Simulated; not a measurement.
TiSi:

```
CELL_PARAMETERS angstrom
3.79895 0.00000 0.00000
0.00000 1.80670 2.13948
0.00000 -1.80670 2.13948
ATOMIC_POSITIONS crystal
Ti 0.00000 0.04484 0.04484
Si 0.50000 0.55666 0.55666
```

The cell comes from a database or a generator and needn't be the stable form of this composition.

- Program: an electronic-structure code
- Task: relaxation of cell and atoms
- Functional: RPBE
- Potentials or basis: built-in PAW
- Cutoff: 420 eV (not typed: the program's choice for these potentials)
- k mesh: 7 × 10 × 10
- Occupations: fermi-dirac, width 0.05 eV
- Spin: no spin polarisation

At the start: volume 14.68 Å³/atom.

Task: Where does the relaxation end?

Result: It ends after 6 steps and the volume is 14.95 Å³/atom (+1.8 %); space group Cmmm (No. 65, to 0.05 Å).

The path:
| step | energy change (eV) | largest force (eV/Å) | volume (Å³) |
| --- | --- | --- | --- |
| 1 | 0.0000 | 0.0489 | 29.37 |
| 2 | -0.0059 | 0.0318 | 30.04 |
| 3 | -0.0065 | 0.0246 | 29.94 |
| 4 | -0.0069 | 0.0073 | 29.87 |
| 5 | -0.0069 | 0.0005 | 29.90 |
| 6 | -0.0070 | 0.0005 | 29.90 |

Final structure:
```
Ti Si
1.0
     3.83895    0.00000    0.00000
     0.00000    1.82399    2.13495
     0.00000   -1.82399    2.13495
Ti Si
1 1
Direct
  0.00000 0.05069 0.05069
  0.50000 0.55081 0.55081
```

Caveat: the plane-wave basis is chosen anew once the cell has moved, so the energies of steps on either side of that aren't comparable; the PAW data sets come from PBE, with cores solved anew for the run's functional, which leaves a small shift of forces and pressure.

Run time: the RPBE cell relaxation behind this (2 atoms in its input) took 7.8 s of wall time on 2 threads of Intel Xeon 6975P-C (Granite Rapids), with a peak memory of 0.44 GiB. Command: `dft run input.yaml --threads 2 --pin off --max-ram 5632MiB --backend cpu --events-out ev --progress --plain --runs-dir out`. The host was shared with other jobs. The program was a development build.
